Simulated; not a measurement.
TlCl:

```
CELL_PARAMETERS angstrom
0.00000 3.21955 3.21955
3.21955 0.00000 3.21955
3.21955 3.21955 0.00000
ATOMIC_POSITIONS crystal
Tl 0.00000 0.00000 0.00000
Cl 0.50000 0.50000 0.50000
```

The cell comes from a database or a generator and needn't be the stable form of this composition.

* Program: an electronic-structure code
* Task: relaxation of cell and atoms
* Functional: revPBE
* Potentials or basis: built-in PAW
* Cutoff: 420 eV (not typed: the program's choice for these potentials)
* k mesh: 7 × 7 × 7
* Occupations: fermi-dirac, width 0.05 eV
* Spin: no spin polarisation

At the start: volume 33.37 Å³/atom.

Question: Where does the relaxation end?

Answer: It ends after 5 steps and the volume is 37.60 Å³/atom (+12.7 %); space group Fm-3m (No. 225, to 0.05 Å).

The path:
```csv
step,energy change (eV),largest force (eV/Å),volume (Å³)
1,0.0000,0.0000,66.74
2,-0.0414,0.0000,71.24
3,-0.0508,0.0000,74.40
4,-0.0511,0.0000,75.20
5,-0.0519,0.0000,75.20
```

Final structure:
```yaml
crystal:
  lattice:
    - [0.00000, 3.35020, 3.35020]
    - [3.35020, 0.00000, 3.35020]
    - [3.35020, 3.35020, 0.00000]
  atoms:
    - { symbol: Tl, position: [0.00000, 0.00000, 0.00000] }
    - { symbol: Cl, position: [0.50000, 0.50000, 0.50000] }
```

Caveat: the plane-wave basis is chosen anew once the cell has moved, so the energies of steps on either side of that aren't comparable; the PAW data sets come from PBE, with cores solved anew for the run's functional, which leaves a small shift of forces and pressure.

Timing: the revPBE cell relaxation behind this (2 atoms in its input) took 4.2 s of wall time on 2 threads of Arm Neoverse V1, with a peak memory of 0.32 GiB. Command: `dft run input.yaml --threads 2 --pin off --max-ram 5632MiB --backend cpu --events-out ev --progress --plain --runs-dir out`. The host was shared, so the time is rough. The program was a development build.
